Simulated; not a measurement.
CuPt: the effect of functional

The system is CuPt.

```
Pt Cu
1.0
     1.38902    0.80195    4.32770
    -1.38902    0.80195    4.32770
     0.00000   -1.60390    4.32770
Pt Cu
1 1
Direct
  0.50000 0.50000 0.50000
  0.00000 0.00000 0.00000
```

The cell comes from a database or a generator and needn't be the stable form of this composition.

The cell isn't the ideal one: volume scaled by 1.06.

Alike in all runs:

| Quantity | Value |
| --- | --- |
| Program | unnamed code |
| Task | single point |
| Potentials or basis | built-in PAW |
| k mesh | 11 × 11 × 11 |
| Occupations | fermi-dirac, width 0.05 eV |
| Spin | no spin polarisation |

| functional | cutoff | pressure (GPa) |
| --- | --- | --- |
| LDA | 420 eV (not typed: the program's choice for these potentials) | -19.4 |
| PBEsol | 420 eV (not typed: the program's choice for these potentials) | -14.3 |
| r2SCAN | 500 eV (not typed: the program's choice for these potentials) | ? |

Question: What does the run with functional r2SCAN give?

Answer: Pressure -11.1 GPa.

Caveats: the PAW data sets come from PBE, with cores solved anew for the run's functional, which leaves a small shift of forces and pressure.

Runs at the PBE level aren't shown here.

Wall times with 2 atoms in the input: LDA single point, 6.5 s; PBEsol single point, 8.3 s; r2SCAN single point, 23 s. They ran on one thread of Intel Xeon at 2.3 GHz. Each time covers all that its run computed. The hosts were shared, so the times are rough. The program was a development build.
